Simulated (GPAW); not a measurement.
Runs of GPAW 26.7.0 on TaN. It takes space group P-6m2 (No. 187, hexagonal). The conventional cell has a = 2.938 Å, b = 2.938 Å, c = 2.883 Å, α = 90.00°, β = 90.00°, γ = 120.00°. Ta (site symmetry -6m2) has 6 N at 2.23 Å as nearest neighbours. Around N (site symmetry -6m2) lie 6 Ta at 2.23 Å. 

| task | level | potentials or basis | cell | k mesh | cutoff (eV) | maxiter | optimizer | fmax | max steps | convergence | gap on the mesh (eV) | pressure (GPa) | relaxed volume (Å³/atom) |
| --- | --- | --- | --- | --- | --- | --- | --- | --- | --- | --- | --- | --- | --- |
| relaxation of cell and atoms | PBEsol+D4 | PAW data sets generated in the run's folder for this functional, pw | relaxed | 9 × 9 × 8 | 800 | 150 | BFGS | 0.02 eV/Å | 60 | density=1e-05 forces=0.0001 | none | 0.0 | 10.54 |
| relaxation of cell and atoms | PBEsol+D3(BJ) | PAW data sets generated in the run's folder for this functional, pw | relaxed | 9 × 9 × 8 | 800 | 150 | BFGS | 0.02 eV/Å | 60 | density=1e-05 forces=0.0001 | none | -0.1 | 10.42 |
| relaxation of cell and atoms | PBEsol+D3 | PAW data sets generated in the run's folder for this functional, pw | relaxed | 9 × 9 × 8 | 800 | 150 | BFGS | 0.02 eV/Å | 60 | density=1e-05 forces=0.0001 | none | 0.0 | (a) |
| single point | PBE | GPAW PAW data sets (gpaw-data 1.2.1), pw | as given | 8 × 8 × 7 | 600 | 120 | - | - | - | default | none | -1.1 | - |
| relaxation of cell and atoms | PBEsol+D3(BJ)+ATM | PAW data sets generated in the run's folder for this functional, pw | relaxed | 9 × 9 × 8 | 800 | 150 | BFGS | 0.02 eV/Å | 60 | density=1e-05 forces=0.0001 | none | -0.1 | 10.47 |
| relaxation of cell and atoms | PBEsol | PAW data sets generated in the run's folder for this functional, pw | relaxed | 9 × 9 × 8 | 800 | 150 | BFGS | 0.02 eV/Å | 60 | density=1e-05 forces=0.0001 | none | 0.0 | (b) |

Alike in all rows: no spin polarisation; smearing fermi-dirac 0.05 eV.

Task: Estimate the missing entries.

Result: (a) 10.50; (b) 10.62.

Caveats: the real-space grid changes only in steps as the cell moves (some runs); pairwise dispersion overbinds metals, which lowers pressure and volume (some runs); the cutoff is short for stress and forces, so pressures can be off by a GPa or more (some runs).

A k mesh can miss the band edges, and the runs leave out spin-orbit coupling on Ta.

A gap of «none» marks a metal or a gap under the smearing width.

Cost: 6 timed runs behind this (inputs of 2 atoms) needed 25 to 93 s of wall time each (median 61 s), on one thread of AMD EPYC 7571 or Arm Neoverse V2. Among them: PBE single point, 25 s; PBEsol cell relaxation, 50 s; PBEsol+D3(BJ) cell relaxation, 61 s; PBEsol+D3 cell relaxation, 62 s; PBEsol+D4 cell relaxation, 93 s. The times give a sense of scale, and aren't a controlled comparison. The hosts were shared with other jobs.
